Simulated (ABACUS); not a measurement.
RbCl:

```
Rb Cl
1.0
     0.00000    3.27400    3.27400
     3.27400    0.00000    3.27400
     3.27400    3.27400    0.00000
Rb Cl
1 1
Direct
  0.00000 0.00000 0.00000
  0.50000 0.50000 0.50000
```

| Property | Result |
| --- | --- |
| Program | ABACUS 3.10.1 |
| Task | relaxation of cell and atoms |
| Functional | revPBE |
| Potentials or basis | GBRV ultrasoft 1.5 PBE |
| Cutoff | 544 eV |
| Density cutoff | 4354 eV |
| Basis | plane waves |
| k mesh | 6 × 6 × 6 |
| Occupations | fermi-dirac, width 0.05 eV |
| Spin | no spin polarisation |

At the start: pressure 2.3 GPa; volume 35.09 Å³/atom.

Question: How do energy, volume and symmetry change on relaxing?

Answer: Over 4 steps the energy falls by 34.5 meV/atom and the volume is 40.58 Å³/atom (+15.6 %); space group Fm-3m (No. 225, to 0.05 Å).

Step by step:
| step | energy change (eV) | largest force (eV/Å) | pressure (GPa) | volume (Å³) |
| --- | --- | --- | --- | --- |
| 1 | 0.0000 | 0.0000 | 2.30 | 70.19 |
| 2 | -0.0540 | 0.0000 | 0.92 | 75.70 |
| 3 | -0.0684 | 0.0000 | 0.15 | 80.17 |
| 4 | -0.0689 | 0.0000 | 0.01 | 81.16 |

Final structure:
```xyz
2
Lattice="0.0000 3.4364 3.4364 3.4364 0.0000 3.4364 3.4364 3.4364 0.0000" Properties=species:S:1:pos:R:3 pbc="T T T"
Rb    0.0000    0.0000    0.0000
Cl    3.4364    3.4364    3.4364
```

Caveat: the volume moved by over 15 %; the potentials were made for another functional, which shifts forces and pressure; the volume moved by +16 % from the deposited cell, more than functionals usually miss.

Time and hardware: the revPBE cell relaxation behind this (2 atoms in its input) took 98 s of wall time on 4 MPI ranks of Intel Xeon Platinum 8488C (Sapphire Rapids). The host was shared with other jobs.
